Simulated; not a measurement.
ZrPbO3:

```xyz
5
Lattice="4.2089 0.0000 0.0000 0.0000 4.2089 0.0000 0.0000 0.0000 4.2089" Properties=species:S:1:pos:R:3 pbc="T T T"
Pb    2.1045    2.1045    2.1045
Zr    0.0000    0.0000    0.0000
O     0.0000    2.1045    0.0000
O     0.0000    0.0000    2.1045
O     2.1045    0.0000    0.0000
```

The cell is a database's computed one.

Base run:

```yaml
Program: an electronic-structure code
Functional: r2SCAN
Potentials_or_basis: built-in PAW
Cutoff: "500 eV (not typed: the program's choice for these potentials)"
k_mesh: 6 × 6 × 6
Occupations: fermi-dirac, width 0.05 eV
Spin: no spin polarisation
Hubbard_terms: Zr d U = 3 eV
```

Its results: band gap on the k mesh 2.68 eV, indirect (least direct gap 2.82 eV); pressure -4.1 GPa.

The run is repeated on the same cell with these changes: hubbard terms from Zr d U = 3 eV to Zr d U = 6 eV. What comes out?

Band gap on the k mesh 2.63 eV, indirect (least direct gap 2.79 eV); pressure -2.4 GPa.

Caveats: spin-orbit coupling is left out, which as a rule narrows the gap of such compounds by several tenths of an eV; the PAW data sets come from PBE, with cores solved anew for the run's functional, which leaves a small shift of forces and pressure; the density of states is complete only up to the lowest level of the last band computed.

A k mesh can miss the band edges.

Run times: two timed runs behind this (inputs of 5 atoms) took 8.6 s of wall time each, on 2 threads of Arm Neoverse V1. Launch command: `dft run input.yaml --threads 2 --pin off --max-ram 5632MiB --backend cpu --events-out ev --progress --plain --runs-dir out`. The hosts were shared with other jobs. The program was a development build.
